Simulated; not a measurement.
All numbers below come from DFT PBE, scalar-relativistic, plane waves, PAW. All cells share a 420 eV cutoff and Γ-centred k meshes spaced at most about 0.3 Å⁻¹ (about 0.25 or finer for metals, 2π included). No spin polarisation in the final relaxations.

These are static total energies at zero pressure. Lower structures may exist.

**Question.** Order these relaxed structures of Al₅W by energy, lowest first, with the energy over the lowest of them.
A.

Space group P-6m2 (No. 187). a = 5.296 Å, b = 5.296 Å, c = 4.824 Å, α = 90.00°, β = 90.00°, γ = 120.00°
| atom | site | symmetry | x | y | z |
| --- | --- | --- | --- | --- | --- |
| Al | 1d | -6m2 | 0.3333 | 0.6667 | 0.5000 |
| Al | 3k | mm2 | 0.8354 | 0.6708 | 0.5000 |
| Al | 1c | -6m2 | 0.3333 | 0.6667 | 0.0000 |
| W | 1a | -6m2 | 0.0000 | 0.0000 | 0.0000 |

B.

Space group P6_322 (No. 182). a = 4.911 Å, b = 4.911 Å, c = 8.884 Å, α = 90.00°, β = 90.00°, γ = 120.00°
| atom | site | symmetry | x | y | z |
| --- | --- | --- | --- | --- | --- |
| Al | 2b | 3.2 | 0.0000 | 0.0000 | 0.7500 |
| Al | 2d | 3.2 | 0.3333 | 0.6667 | 0.7500 |
| Al | 6g | .2. | 0.3382 | 0.3382 | 0.0000 |
| W | 2c | 3.2 | 0.3333 | 0.6667 | 0.2500 |

C.

Space group I4/mmm (No. 139). a = 7.556 Å, b = 7.556 Å, c = 4.946 Å, α = 90.00°, β = 90.00°, γ = 90.00°
| atom | site | symmetry | x | y | z |
| --- | --- | --- | --- | --- | --- |
| Al | 8i | m2m. | 0.8247 | 0.5000 | 0.5000 |
| Al | 2b | 4/mmm | 0.0000 | 0.0000 | 0.5000 |
| W | 2a | 4/mmm | 0.0000 | 0.0000 | 0.0000 |

D.

Space group P-6m2 (No. 187). a = 4.403 Å, b = 4.403 Å, c = 7.638 Å, α = 90.00°, β = 90.00°, γ = 120.00°
```csv
atom,site,symmetry,x,y,z
Al,2h,3m.,0.3333,0.6667,0.1727
Al,2i,3m.,0.6667,0.3333,0.3360
Al,1a,-6m2,0.0000,0.0000,0.0000
W,1e,-6m2,0.6667,0.3333,0.0000
```

**Answer.** B (0 meV/atom), D (432 meV/atom), C (865 meV/atom), A (918 meV/atom). Forms: B Al and W ordered on dhcp sites, P6_322; D P-6m2; C I4/mmm; A P-6m2. Counting all near atoms (those within 1.25 times the shortest distance at each site; a plus sign parts nearer from farther groups; a slash parts the counts of unlike sites): B has Al 12, W 12; D has Al 2+3/3+6/10, W 5+6; C has Al 2, W 6; A has Al 2/8, W 9.

These runs have no spin–orbit coupling, which can matter for W. The P6_322 cell at 15.5 Å³/atom was relaxed from a Materials Project cell. Cells relaxed within their symmetry can be saddle points. Some types were kept out of the candidates beforehand, so the set may lack a known form.

Cost: 4 of the runs behind this (PBE cell relaxation; inputs of 6 to 12 atoms) needed 82 s to 3 min of wall time each, on one thread of Intel Xeon Platinum 8259CL (Skylake/Cascade Lake). Launch command: `dft run input.yaml --threads 1 --pin off --max-ram 2560MiB --backend cpu --events-out ev --progress --plain --runs-dir out`. The hosts were shared, so the times are rough. The program was a development build.
